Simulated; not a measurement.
# W2C: single point with r2SCAN+rVV10

W2C:

```
CELL_PARAMETERS angstrom
3.07005 0.00000 0.00000
-1.53502 2.65874 0.00000
0.00000 0.00000 4.67843
ATOMIC_POSITIONS crystal
W 0.68052 0.32420 0.24739
W 0.34306 0.66264 0.75037
C 0.02944 0.00261 0.99531
```

The cell comes from a database or a generator and needn't be the stable form of this composition.

The cell isn't the ideal one: atoms moved at random, drawn with an rms of 0.05 Å.

```yaml
Program: an electronic-structure code
Task: single point
Functional: r2SCAN
Dispersion: rVV10
Potentials_or_basis: built-in PAW
Cutoff: "500 eV (not typed: the program's choice for these potentials)"
k_mesh: 8 × 8 × 5
Occupations: gaussian, width 0.005 eV
Spin: spin-orbit coupling, no magnetisation
```

```json
{
 "Pressure": "-6.3 GPa",
 "Largest force": "0.852 eV/Å",
 "Band gap on the k mesh": "none (metal or under the smearing width)"
}
```

Forces on the atoms (eV/Å):
```
W    0.259  0.254  0.449
W    0.445  0.139 -0.714
C   -0.704 -0.393  0.265
```

Stress tensor (GPa, compression positive):
```
-5.11 -0.22 -0.46
-0.22 -5.31  0.37
-0.46  0.37 -8.60
```

Levels at points of the mesh, in eV from the Fermi level:
| k point | band 30 | band 31 | band 32 | band 33 | band 34 | band 35 |
| --- | --- | --- | --- | --- | --- | --- |
| (0.00, 0.00, 0.00) | -1.78 | -1.15 | -1.15 | -0.98 | -0.98 | -0.86 |
| (0.00, -0.50, 0.00) | -2.09 | 1.34 | 1.34 | 2.37 | 2.37 | 2.72 |
| (-0.50, 0.00, 0.00) | -2.09 | 1.34 | 1.34 | 2.51 | 2.51 | 2.61 |
| (-0.50, -0.50, 0.00) | -2.02 | 1.35 | 1.35 | 2.30 | 2.30 | 2.64 |

It took 66 s on 2 threads of Arm Neoverse V2, on a shared host, peak memory 0.94 GiB.

Caveat: pairwise dispersion overbinds metals, which lowers pressure and volume; the PAW data sets come from PBE, with cores solved anew for the run's functional, which leaves a small shift of forces and pressure.
